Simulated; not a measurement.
BiOBr (started from an entry of an open crystallographic database) was relaxed with 3 functionals in a plane-wave code, cell and atoms free, the symmetry of the start kept (meshes: PBE-D3(BJ) 6×6×4, r2SCAN+rVV10 6×6×4, PBE-D4 6×6×4). Calculated for a static, non-magnetic cell.

The r2SCAN+rVV10 result:
```xyz
6
Lattice="3.9194 0.0000 0.0000 0.0000 3.9194 0.0000 0.0000 0.0000 8.1586" Properties=species:S:1:pos:R:3 pbc="T T T"
Bi    0.0000    1.9597    1.2445
Bi    1.9597    0.0000    6.9141
Br    0.0000    1.9597    5.3648
Br    1.9597    0.0000    2.7938
O     0.0000    0.0000    0.0000
O     1.9597    1.9597    0.0000
```

The symmetry is P4/nmm (No. 129, tetragonal); conventional cell a = 3.919 Å, c = 8.159 Å, 20.89 Å³ an atom. Bi is surrounded by 4 O at 2.32 Å and 4 Br at 3.18 Å; Br is surrounded by 4 Bi at 3.18 Å; O is surrounded by 4 Bi at 2.32 Å.

Problem. How does the cell change with PBE-D3(BJ)?

Solution. a = 3.935 Å, c = 8.135 Å; the volume differs by +0.5 % from r2SCAN+rVV10's. Around Bi lie 4 O at 2.34 Å and 4 Br at 3.18 Å; around Br lie 4 Bi at 3.18 Å; around O lie 4 Bi at 2.34 Å.

Problem. How does the cell change with PBE-D4?

Solution. a = 3.933 Å, c = 8.136 Å; the volume differs by +0.4 % from r2SCAN+rVV10's. Bi has 4 O at 2.34 Å and 4 Br at 3.18 Å; Br has 4 Bi at 3.18 Å; O has 4 Bi at 2.34 Å.

Wall times with 6 atoms in the input: PBE band structure, 5.8 s; PBE-D4 relaxation, 11 s; PBE-D3(BJ) relaxation, 20 s; r2SCAN+rVV10 relaxation, 74 s. They ran on 2 threads of AMD EPYC 7R13 (Zen 3). Each time covers all that its run computed. The hosts were shared, so the times are rough. The program was a development build.
